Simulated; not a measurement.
# YSi2: response to a stretch of c alone

How does YSi2 answer a stretch of c alone between -3 and +3 %? At each strain the rest of the cell is held and the atoms relax, within the symmetry that is left.

Method: DFT PBEsol, scalar-relativistic, plane waves, PAW.

3 further runs of the same task are left out: 3 set aside as unsound or not needed.

**1. The system as given**

Symmetry: P6/mmm, No. 191, hexagonal system. Conventional cell: a = 4.062 Å, b = 4.062 Å, c = 3.902 Å, α = 90.00°, β = 90.00°, γ = 120.00°. Around Y (site symmetry 6/mmm) lie 12 Si at 3.05 Å. Si (site symmetry -6m2) is surrounded by 3 Si at 2.35 Å and 6 Y at 3.05 Å.

Coordinates:

```cif
data_structure
_symmetry_space_group_name_H-M 'P6/mmm'
_symmetry_Int_Tables_number 191
_cell_length_a 4.0625
_cell_length_b 4.0625
_cell_length_c 3.9024
_cell_angle_alpha 90.000
_cell_angle_beta 90.000
_cell_angle_gamma 120.000
_cell_volume 55.78
loop_
_atom_site_label
_atom_site_type_symbol
_atom_site_symmetry_multiplicity
_atom_site_Wyckoff_symbol
_atom_site_fract_x
_atom_site_fract_y
_atom_site_fract_z
_atom_site_occupancy
Y1 Y 1 a 0.00000 0.00000 0.00000 1
Si1 Si 2 d 0.33333 0.66667 0.50000 1
```

It is the result of an earlier relaxation at this level (volume 18.59 Å³/atom; gap on the mesh: none (metal)).

**2. The unstrained reference**

input.yaml

```yaml
crystal:
  lattice:
    - [4.0624954773, 0.0, 0.0]
    - [-2.0312477386, 3.5182242861, 0.0]
    - [0.0, 0.0, 3.9023800254]
  atoms:
    - { symbol: "Y", position: [0.0, 0.0, 0.0] }
    - { symbol: Si, position: [0.3333333333, 0.6666666667, 0.5] }
    - { symbol: Si, position: [0.6666666667, 0.3333333333, 0.5] }
basis:
  ecutwfc: 420
kpoints:
  mp_grid: { grid: [12, 12, 14] }
hamiltonian:
  xc: pbesol
scf:
  occupations: { method: gaussian, width: 0.1 }
output:
  forces: true
  stress: true
  eigenvalues: true
```

Run with:

```
$ dft run input.yaml --threads 1 --pin off --max-ram 2560MiB --backend cpu --events-out ev --progress --plain --runs-dir out
```

What it wrote, shortened:

```text
Warning: RAYON_NUM_THREADS=1 ignored (pool sized by the plan → 1); use --threads N
[...]
Pseudopotentials: kind: paw
Pseudopotential: Y, paw, valence charge 11, recommended cutoff 420 eV (normal), Y.paw
Pseudopotential: Si, paw, valence charge 4, recommended cutoff 420 eV (normal), Si.paw
Functional definition: PBEsol
[...]
Crystal: 3 atoms, lattice volume = 55.776 Å³
Basis set: ecut = 420 eV, 1117 PW (Γ), exchange–correlation on 60×60×54 points (8 copies of the dense FFT grid, shifted against one another)
Bands: 14, of which v1, the nominal top of the filled ones, is band 10 counted from 1 (9 counted from 0)
Symmetry: 24 space group operations
Space group: P6/mmm (ITA 191), of the structure as read, at distance tolerance 3.8e-5 Å
k-points: 152 of 2016
[...]
SCF iter   1: F=—  HF=-5039.921539 eV  |F-HF|=—  |Δ(HF+E_count)|=         —  Δρ=2.42e-3  dr2=4.67e-3  ethr=1.77e-3  ⟨swp⟩=5.1  Hψ=12269  notcnv=0
[...]
SCF iter   7: F=-5039.919994 eV  HF=-5039.919994 eV  |F-HF|=2.39e-9  |Δ(HF+E_count)|=   8.90e-8  Δρ=2.36e-6  dr2=3.75e-9  ethr=5.26e-10  ⟨swp⟩=4.9  Hψ=7513  notcnv=0
[...]
SCF converged after 7 iterations
Free energy (F): -5039.919994 eV
[...]
E sigma→0 (E₀):  -5039.915543 eV
Entropy (-TS):   -0.008903 eV (-2.968 meV/atom)
Fermi energy:    11.182761 eV
[...]
--- Forces (eV/Å), atoms counted from 1 ---
  atom   1  Y     -0.00000000    -0.00000000     0.00000000
  atom   2  Si    -0.00000000    -0.00000000     0.00000000
  atom   3  Si     0.00000000     0.00000000     0.00000000
[...]
--- Stress (GPa, compression-positive) ---
        0.021645       0.000000       0.000000
        0.000000       0.021645      -0.000000
        0.000000      -0.000000       0.054541
  P = ⅓ Tr σ = 0.0326 GPa (0.326 kbar)
--- Band table (eV; the first three rows and the last of 152) ---
  k-point 0: bands = ["-31.2462", "-11.2853", "-11.2821", "-11.2821", "-0.9956", "7.6857", "7.6857", "9.1451", "9.7353", "9.9607", "12.2277", "12.2277", "13.7950", "13.7950"]
[...]
```

It took 5.2 s on 1 thread of Arm Neoverse V2, shared host; peak memory 0.38 GiB.

This 3-atom setting of the relaxed crystal is the reference for all strained cells.

**3. The cell strained by -1.0 %**

input.yaml, as its differences from that of step 2:

```diff
@@ -4,3 +4,3 @@
     - [-2.0312477386, 3.5182242861, 0.0]
-    - [0.0, 0.0, 3.9023800254]
+    - [0.0, 0.0, 3.8633562251]
   atoms:
```

Run with:

```
$ dft run input.yaml --threads 1 --pin off --max-ram 2560MiB --backend cpu --events-out ev --progress --plain --runs-dir out
```

What it wrote, shortened:

```text
Warning: RAYON_NUM_THREADS=1 ignored (pool sized by the plan → 1); use --threads N
[...]
[... 4 set-up lines as earlier in the session ...]
[...]
Crystal: 3 atoms, lattice volume = 55.218 Å³
Basis set: ecut = 420 eV, 1117 PW (Γ), exchange–correlation on 60×60×54 points (8 copies of the dense FFT grid, shifted against one another)
Bands: 14, of which v1, the nominal top of the filled ones, is band 10 counted from 1 (9 counted from 0)
[... 2 set-up lines as earlier in the session ...]
k-points: 152 of 2016
[...]
SCF iter   1: F=—  HF=-5039.919062 eV  |F-HF|=—  |Δ(HF+E_count)|=         —  Δρ=2.49e-3  dr2=4.83e-3  ethr=1.77e-3  ⟨swp⟩=5.1  Hψ=12267  notcnv=0
[...]
SCF iter   7: F=-5039.917455 eV  HF=-5039.917455 eV  |F-HF|=2.17e-9  |Δ(HF+E_count)|=   7.84e-8  Δρ=2.29e-6  dr2=3.50e-9  ethr=5.26e-10  ⟨swp⟩=4.9  Hψ=7438  notcnv=0
[...]
SCF converged after 7 iterations
Free energy (F): -5039.917455 eV
[...]
E sigma→0 (E₀):  -5039.912824 eV
Entropy (-TS):   -0.009261 eV (-3.087 meV/atom)
Fermi energy:    11.307436 eV
[...]
--- Forces (eV/Å), atoms counted from 1 ---
  atom   1  Y      0.00000000     0.00000000     0.00000000
  atom   2  Si    -0.00000000     0.00000000     0.00000000
  atom   3  Si     0.00000000    -0.00000000     0.00000000
[...]
--- Stress (GPa, compression-positive) ---
        0.603967      -0.000000       0.000000
       -0.000000       0.603967       0.000000
        0.000000       0.000000       1.402251
  P = ⅓ Tr σ = 0.8701 GPa (8.701 kbar)
--- Band table (eV; the first three rows and the last of 152) ---
  k-point 0: bands = ["-31.0697", "-11.1145", "-11.1145", "-11.1084", "-0.8968", "7.7596", "7.7596", "9.3651", "9.8625", "10.0408", "12.3446", "12.3446", "13.9636", "13.9636"]
[...]
```

Run time: 5.1 s. Hardware: 1 thread of Arm Neoverse V2, shared host; peak memory 0.38 GiB.

The cell is held at each strain. Atoms start from the nearest strain of the same sign that is done. Symmetry fixes all atoms here, so a single point is enough.

**4. The cell strained by +1.0 %**

input.yaml, as its differences from that of step 3:

```diff
@@ -4,3 +4,3 @@
     - [-2.0312477386, 3.5182242861, 0.0]
-    - [0.0, 0.0, 3.8633562251]
+    - [0.0, 0.0, 3.9414038256]
   atoms:
```

Run with:

```
$ dft run input.yaml --threads 1 --pin off --max-ram 2560MiB --backend cpu --events-out ev --progress --plain --runs-dir out
```

What it wrote, shortened:

```text
Warning: RAYON_NUM_THREADS=1 ignored (pool sized by the plan → 1); use --threads N
[...]
[... 4 set-up lines as earlier in the session ...]
[...]
Crystal: 3 atoms, lattice volume = 56.334 Å³
Basis set: ecut = 420 eV, 1117 PW (Γ), exchange–correlation on 60×60×54 points (8 copies of the dense FFT grid, shifted against one another)
Bands: 14, of which v1, the nominal top of the filled ones, is band 10 counted from 1 (9 counted from 0)
[... 2 set-up lines as earlier in the session ...]
k-points: 152 of 2016
[...]
SCF iter   1: F=—  HF=-5039.919370 eV  |F-HF|=—  |Δ(HF+E_count)|=         —  Δρ=2.35e-3  dr2=4.57e-3  ethr=1.77e-3  ⟨swp⟩=5.1  Hψ=12237  notcnv=0
[...]
SCF iter   7: F=-5039.917826 eV  HF=-5039.917826 eV  |F-HF|=3.13e-9  |Δ(HF+E_count)|=   8.77e-8  Δρ=2.64e-6  dr2=4.90e-9  ethr=5.26e-10  ⟨swp⟩=4.9  Hψ=7486  notcnv=0
[...]
SCF converged after 7 iterations
Free energy (F): -5039.917826 eV
[...]
E sigma→0 (E₀):  -5039.913535 eV
Entropy (-TS):   -0.008582 eV (-2.861 meV/atom)
Fermi energy:    11.062825 eV
[...]
--- Forces (eV/Å), atoms counted from 1 ---
  atom   1  Y      0.00000000     0.00000000     0.00000000
  atom   2  Si    -0.00000000     0.00000000     0.00000000
  atom   3  Si     0.00000000    -0.00000000     0.00000000
[...]
--- Stress (GPa, compression-positive) ---
       -0.497019      -0.000000       0.000000
        0.000000      -0.497019       0.000000
        0.000000       0.000000      -1.300734
  P = ⅓ Tr σ = -0.7649 GPa (-7.649 kbar)
--- Band table (eV; the first three rows and the last of 152) ---
  k-point 0: bands = ["-31.4197", "-11.4587", "-11.4471", "-11.4471", "-1.0924", "7.6129", "7.6129", "8.9313", "9.6090", "9.8812", "12.1144", "12.1144", "13.6316", "13.6316"]
[...]
```

Wall time 5.2 s (1 thread of Arm Neoverse V2, shared host); peak memory 0.38 GiB.

**5. At -2.0 %**

input.yaml, as its differences from that of step 4:

```diff
@@ -4,3 +4,3 @@
     - [-2.0312477386, 3.5182242861, 0.0]
-    - [0.0, 0.0, 3.9414038256]
+    - [0.0, 0.0, 3.8243324249]
   atoms:
```

Run with:

```
$ dft run input.yaml --threads 1 --pin off --max-ram 2560MiB --backend cpu --events-out ev --progress --plain --runs-dir out
```

What it wrote, shortened:

```text
Warning: RAYON_NUM_THREADS=1 ignored (pool sized by the plan → 1); use --threads N
[...]
[... 4 set-up lines as earlier in the session ...]
[...]
Crystal: 3 atoms, lattice volume = 54.660 Å³
Basis set: ecut = 420 eV, 1105 PW (Γ), exchange–correlation on 60×60×54 points (8 copies of the dense FFT grid, shifted against one another)
Bands: 14, of which v1, the nominal top of the filled ones, is band 10 counted from 1 (9 counted from 0)
[... 2 set-up lines as earlier in the session ...]
k-points: 152 of 2016
[...]
SCF iter   1: F=—  HF=-5039.911828 eV  |F-HF|=—  |Δ(HF+E_count)|=         —  Δρ=2.57e-3  dr2=4.98e-3  ethr=1.77e-3  ⟨swp⟩=5.1  Hψ=12322  notcnv=0
[...]
SCF iter   7: F=-5039.910255 eV  HF=-5039.910255 eV  |F-HF|=3.13e-9  |Δ(HF+E_count)|=   1.09e-7  Δρ=2.49e-6  dr2=4.82e-9  ethr=5.26e-10  ⟨swp⟩=5.0  Hψ=7435  notcnv=0
[...]
SCF converged after 7 iterations
Free energy (F): -5039.910255 eV
[...]
E sigma→0 (E₀):  -5039.905489 eV
Entropy (-TS):   -0.009533 eV (-3.178 meV/atom)
Fermi energy:    11.438976 eV
[...]
--- Forces (eV/Å), atoms counted from 1 ---
  atom   1  Y      0.00000000     0.00000000    -0.00000000
  atom   2  Si    -0.00000000    -0.00000000    -0.00000000
  atom   3  Si     0.00000000     0.00000000     0.00000000
[...]
--- Stress (GPa, compression-positive) ---
        1.269482      -0.000000      -0.000000
       -0.000000       1.269482      -0.000000
       -0.000000      -0.000000       2.729247
  P = ⅓ Tr σ = 1.7561 GPa (17.561 kbar)
--- Band table (eV; the first three rows and the last of 152) ---
  k-point 0: bands = ["-30.8908", "-10.9447", "-10.9447", "-10.9281", "-0.7959", "7.8349", "7.8349", "9.5916", "9.9906", "10.1216", "12.4655", "12.4655", "14.1373", "14.1373"]
[...]
```

It took 5.1 s on 1 thread of Arm Neoverse V2, shared host; peak memory 0.38 GiB.

**6. At +2.0 %**

input.yaml, as its differences from that of step 5:

```diff
@@ -4,3 +4,3 @@
     - [-2.0312477386, 3.5182242861, 0.0]
-    - [0.0, 0.0, 3.8243324249]
+    - [0.0, 0.0, 3.9804276259]
   atoms:
```

Run with:

```
$ dft run input.yaml --threads 1 --pin off --max-ram 2560MiB --backend cpu --events-out ev --progress --plain --runs-dir out
```

What it wrote, shortened:

```text
Warning: RAYON_NUM_THREADS=1 ignored (pool sized by the plan → 1); use --threads N
[...]
[... 4 set-up lines as earlier in the session ...]
[...]
Crystal: 3 atoms, lattice volume = 56.891 Å³
Basis set: ecut = 420 eV, 1117 PW (Γ), exchange–correlation on 60×60×54 points (8 copies of the dense FFT grid, shifted against one another)
Bands: 14, of which v1, the nominal top of the filled ones, is band 10 counted from 1 (9 counted from 0)
[... 2 set-up lines as earlier in the session ...]
k-points: 152 of 2016
[...]
SCF iter   1: F=—  HF=-5039.912494 eV  |F-HF|=—  |Δ(HF+E_count)|=         —  Δρ=2.29e-3  dr2=4.50e-3  ethr=1.77e-3  ⟨swp⟩=5.1  Hψ=12251  notcnv=0
[...]
SCF iter   7: F=-5039.910949 eV  HF=-5039.910949 eV  |F-HF|=3.41e-9  |Δ(HF+E_count)|=   8.18e-8  Δρ=2.73e-6  dr2=5.29e-9  ethr=5.26e-10  ⟨swp⟩=4.9  Hψ=7499  notcnv=0
[...]
SCF converged after 7 iterations
Free energy (F): -5039.910949 eV
[...]
E sigma→0 (E₀):  -5039.906752 eV
Entropy (-TS):   -0.008394 eV (-2.798 meV/atom)
Fermi energy:    10.946126 eV
[...]
--- Forces (eV/Å), atoms counted from 1 ---
  atom   1  Y     -0.00000000     0.00000000     0.00000000
  atom   2  Si     0.00000000    -0.00000000    -0.00000000
  atom   3  Si    -0.00000000     0.00000000     0.00000000
[...]
--- Stress (GPa, compression-positive) ---
       -0.966891       0.000000       0.000000
        0.000000      -0.966891      -0.000000
        0.000000      -0.000000      -2.645809
  P = ⅓ Tr σ = -1.5265 GPa (-15.265 kbar)
--- Band table (eV; the first three rows and the last of 152) ---
  k-point 0: bands = ["-31.5899", "-11.6284", "-11.6092", "-11.6092", "-1.1873", "7.5412", "7.5412", "8.7237", "9.4835", "9.8023", "12.0047", "12.0047", "13.4731", "13.4731"]
[...]
```

Run time: 5.2 s. Hardware: 1 thread of Arm Neoverse V2, shared host; peak memory 0.38 GiB.

**7. At -3.0 %**

input.yaml, as its differences from that of step 6:

```diff
@@ -4,3 +4,3 @@
     - [-2.0312477386, 3.5182242861, 0.0]
-    - [0.0, 0.0, 3.9804276259]
+    - [0.0, 0.0, 3.7853086246]
   atoms:
```

Run with:

```
$ dft run input.yaml --threads 1 --pin off --max-ram 2560MiB --backend cpu --events-out ev --progress --plain --runs-dir out
```

What it wrote, shortened:

```text
Warning: RAYON_NUM_THREADS=1 ignored (pool sized by the plan → 1); use --threads N
[...]
[... 4 set-up lines as earlier in the session ...]
[...]
Crystal: 3 atoms, lattice volume = 54.103 Å³
Basis set: ecut = 420 eV, 1045 PW (Γ), exchange–correlation on 60×60×54 points (8 copies of the dense FFT grid, shifted against one another)
Bands: 14, of which v1, the nominal top of the filled ones, is band 10 counted from 1 (9 counted from 0)
[... 2 set-up lines as earlier in the session ...]
k-points: 152 of 2016
[...]
SCF iter   1: F=—  HF=-5039.900067 eV  |F-HF|=—  |Δ(HF+E_count)|=         —  Δρ=2.67e-3  dr2=5.10e-3  ethr=1.77e-3  ⟨swp⟩=5.1  Hψ=12321  notcnv=0
[...]
SCF iter   7: F=-5039.898441 eV  HF=-5039.898441 eV  |F-HF|=2.14e-9  |Δ(HF+E_count)|=   8.88e-8  Δρ=2.27e-6  dr2=3.47e-9  ethr=5.26e-10  ⟨swp⟩=4.9  Hψ=7465  notcnv=0
[...]
SCF converged after 7 iterations
Free energy (F): -5039.898441 eV
[...]
E sigma→0 (E₀):  -5039.893741 eV
Entropy (-TS):   -0.009401 eV (-3.134 meV/atom)
Fermi energy:    11.577900 eV
[...]
--- Forces (eV/Å), atoms counted from 1 ---
  atom   1  Y      0.00000000     0.00000000     0.00000000
  atom   2  Si    -0.00000000     0.00000000    -0.00000000
  atom   3  Si     0.00000000    -0.00000000     0.00000000
[...]
--- Stress (GPa, compression-positive) ---
        2.011252       0.000000       0.000000
        0.000000       2.011252      -0.000000
        0.000000      -0.000000       4.064978
  P = ⅓ Tr σ = 2.6958 GPa (26.958 kbar)
--- Band table (eV; the first three rows and the last of 152) ---
  k-point 0: bands = ["-30.7097", "-10.7732", "-10.7732", "-10.7448", "-0.6926", "7.9115", "7.9115", "9.8253", "10.1197", "10.2034", "12.5907", "12.5907", "14.3161", "14.3161"]
[...]
```

It took 5.1 s on 1 thread of Arm Neoverse V2, shared host; peak memory 0.38 GiB.

**8. The cell strained by +3.0 %**

input.yaml, as its differences from that of step 7:

```diff
@@ -4,3 +4,3 @@
     - [-2.0312477386, 3.5182242861, 0.0]
-    - [0.0, 0.0, 3.7853086246]
+    - [0.0, 0.0, 4.0194514261]
   atoms:
```

Run with:

```
$ dft run input.yaml --threads 1 --pin off --max-ram 2560MiB --backend cpu --events-out ev --progress --plain --runs-dir out
```

What it wrote, shortened:

```text
Warning: RAYON_NUM_THREADS=1 ignored (pool sized by the plan → 1); use --threads N
[...]
[... 4 set-up lines as earlier in the session ...]
[...]
Crystal: 3 atoms, lattice volume = 57.449 Å³
Basis set: ecut = 420 eV, 1117 PW (Γ), exchange–correlation on 60×60×54 points (8 copies of the dense FFT grid, shifted against one another)
Bands: 14, of which v1, the nominal top of the filled ones, is band 10 counted from 1 (9 counted from 0)
[... 1 set-up line as earlier in the session ...]
Space group: P6/mmm (ITA 191), of the structure as read, at distance tolerance 3.9e-5 Å
k-points: 152 of 2016
[...]
SCF iter   1: F=—  HF=-5039.900948 eV  |F-HF|=—  |Δ(HF+E_count)|=         —  Δρ=2.23e-3  dr2=4.44e-3  ethr=1.77e-3  ⟨swp⟩=5.1  Hψ=12228  notcnv=0
[...]
SCF converged after 7 iterations
Free energy (F): -5039.899454 eV
[...]
E sigma→0 (E₀):  -5039.895229 eV
Entropy (-TS):   -0.008451 eV (-2.817 meV/atom)
Fermi energy:    10.831419 eV
[...]
--- Forces (eV/Å), atoms counted from 1 ---
  atom   1  Y     -0.00000000    -0.00000000     0.00000000
  atom   2  Si    -0.00000000    -0.00000000    -0.00000000
  atom   3  Si     0.00000000     0.00000000     0.00000000
[...]
--- Stress (GPa, compression-positive) ---
       -1.401330       0.000000      -0.000000
       -0.000000      -1.401330      -0.000000
       -0.000000      -0.000000      -3.947557
  P = ⅓ Tr σ = -2.2501 GPa (-22.501 kbar)
--- Band table (eV; the first three rows and the last of 152) ---
  k-point 0: bands = ["-31.7573", "-11.7947", "-11.7688", "-11.7688", "-1.2803", "7.4706", "7.4706", "8.5220", "9.3588", "9.7243", "11.8981", "11.8981", "13.3194", "13.3194"]
[...]
```

Run time: 6.7 s. Hardware: 1 thread of Arm Neoverse V2, shared host; peak memory 0.39 GiB.

**9. All strains together**

Lengths are those of the vectors of the cell that was run; stresses in GPa:

```csv
strain (%),ΔE (meV/atom),a (Å),b (Å),c (Å),σxx,σyy,σzz
-3.0,7.3,4.062,4.062,3.785,2.01,2.01,4.06
-2.0,3.4,4.062,4.062,3.824,1.27,1.27,2.73
-1.0,0.9,4.062,4.062,3.863,0.60,0.60,1.40
+0.0,0.0,4.062,4.062,3.902,0.02,0.02,0.05
+1.0,0.7,4.062,4.062,3.941,-0.50,-0.50,-1.30
+2.0,2.9,4.062,4.062,3.980,-0.97,-0.97,-2.65
+3.0,6.8,4.062,4.062,4.019,-1.40,-1.40,-3.95
```

ΔE is over the unstrained cell. Stress in GPa, positive in compression, on the Cartesian axes of the input. 

**10. Summary of results**

| quantity | value |
| --- | --- |
| largest energy cost | 7.3 meV/atom at -3.0 % |
| (1/V) d²E/dε² at zero strain, cubic fit | 134 GPa |

What this shows: The curvature of the energy, 134 GPa, is the elastic constant along c at held a and b.
